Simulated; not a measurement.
## Will it converge? NiS

We look at NiS: an experimental structure (space group P6_3/mmc), with 4 atoms per cell. Source: COD entry 1538624; the sample's temperature and pressure aren't taken into account, and it need not be the stable phase.

```xyz
4
Lattice="3.4300 0.0000 0.0000 -1.7150 2.9705 0.0000 0.0000 0.0000 5.3400" Properties=species:S:1:pos:R:3 pbc="T T T"
S     0.0000    1.9803    1.3350
S     1.7150    0.9902    4.0050
Ni    0.0000    0.0000    0.0000
Ni    0.0000    0.0000    2.6700
```

Numbers behind element symbols give the atom's place in this list.

Method: DFT, r2SCAN, PAW, plane waves, scalar-relativistic.

```json
{"Plane-wave cutoff": "500 eV", "k-point mesh": "7×7×4 (Γ-centred)", "Occupations": "Gaussian smearing, 0.03 eV", "Valence electrons": "48", "Spin": "collinear, starting moments Ni3 2.00, Ni4 2.00 μB"}
```

Moments by site are taken inside atomic spheres; the rest lies between them.

The starting density is a sum of atomic densities. β is the mixing step of the charge; the magnetisation has a step of its own, which the program sets unless it is named.

r2SCAN tends to overstate moments and magnetic energies in itinerant metals. Only one magnetic start was run, with no search, so the state need not be the lowest.

Default run: converged in 19 iterations, ferromagnetic, site moments Ni3 1.00, Ni4 1.00 μB, total 2.49 μB per cell, no gap on the k-mesh. The search for lower states is off, and runs that name a mixer don't switch to direct minimisation.

Task: Change to iteration limit 8. Does it converge, and to what?

Result: Not converged after 8 iterations. The run is cut off after 8 iterations, too early to settle (residual 8.9e+00 eV at the start, 4.2e-03 eV at the end).

Task: Change to 0 bands beyond the filled ones (limit 50 iterations). Does it converge, and to what?

Result: Input refused. inconsistent input (scf.n_extra_bands): n_bands = 24 cannot host the net starting moment |Σ_I m_I| = 4.0000 μB: with N_el = 48 the majority spin channel must hold (N_el + |M|)/2 = 26.0000 electrons at no more than one per band — at least 26 bands (24 bands cap the reachable moment at 2·n_bands − N_el = 0.0000 μB) [...]

Task: Change to Anderson, β 0.8, backtracking line search (limit 50 iterations). Does it converge, and to what?

Result: Converged in 20 iterations: the same free energy.

Task: Rank these settings by the iterations they needed, fewest first.
A. Broyden, β 0.7, history 2, no preconditioner
B. default SCF settings
C. Anderson, β 0.8, backtracking line search

Result: B (19), C (20), A (32).

The run was started with:
```sh
dft run input.yaml --threads 2 --pin off --max-ram 5120MiB --backend cpu --events-out ev --progress --plain --runs-dir out
```

Machine: 2 threads of Arm Neoverse V2, on a shared host.

Task: Estimate the wall time and peak memory of the default run on this machine.

Result: 11 s, 0.51 GiB (19 iterations, 24 k-points after symmetry).
